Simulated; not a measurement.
## One structure, 3 elements: MnNi, MnPd, MnPt

Plane-wave DFT with scalar-relativistic PAW potentials, cutoff 420 eV, Γ-centred meshes chosen by cell and gap, Gaussian smearing with energies taken to zero width. Every cell was relaxed (cell and atoms) in a run of its own, within the symmetry of its start. Functional: PBE.

All members share space group Pm-3m and the same sites; only the element on one set of sites changes (Ni, Pd, Pt). Members needn't be the stable form of their composition. Energies over the elements, where given, are against the elements' standard states in the same functional (H₂, N₂, O₂ and halogens uncorrected, Hg as a solid). The first member:

Space group Pm-3m (No. 221). a = 2.919 Å, b = 2.919 Å, c = 2.919 Å, α = 90.00°, β = 90.00°, γ = 90.00°
| atom | site | symmetry | x | y | z |
| --- | --- | --- | --- | --- | --- |
| Mn | 1a | m-3m | 0.0000 | 0.0000 | 0.0000 |
| Ni | 1b | m-3m | 0.5000 | 0.5000 | 0.5000 |

| compound | V (Å³/atom) | a (Å) | energy over elements (eV/atom) | largest moment (μB) |
| --- | --- | --- | --- | --- |
| MnNi | 12.44 | 2.919 | -0.013 | 3.46 |
| MnPt | 15.25 | 3.124 | -0.288 | 3.92 |

Predict the member with Pd.

V (Å³/atom) 15.24, a (Å) 3.124, energy over elements (eV/atom) -0.154, largest moment (μB) 3.98. Interpolating linearly in period between Ni and Pt would give 13.84 Å³/atom (9.2 % too small), with -0.150 eV/atom over the elements. Over the whole series the volume grows at each step down the group; all are metallic on the mesh; binding against the elements strengthens. Pt is hardly larger than Pd here (15.25 against 15.24 Å³/atom), as one expects from the lanthanide contraction and relativistic shrinking of 6s.

Spin-orbit coupling is left out, which matters for the bands of heavy elements. Only parallel moments were tried here. Magnetic cells started from one order each; another order can shift an energy by tens of meV per atom.

Time and hardware: 7 timed runs behind this took 4.2 s to 2.9 min of wall time each (median 17 s), on 1 to 10 threads of Arm Neoverse V1 or Intel Xeon Platinum 8259CL (Skylake/Cascade Lake), where recorded. Some hosts were shared, so the times are rough. The program was a development build.
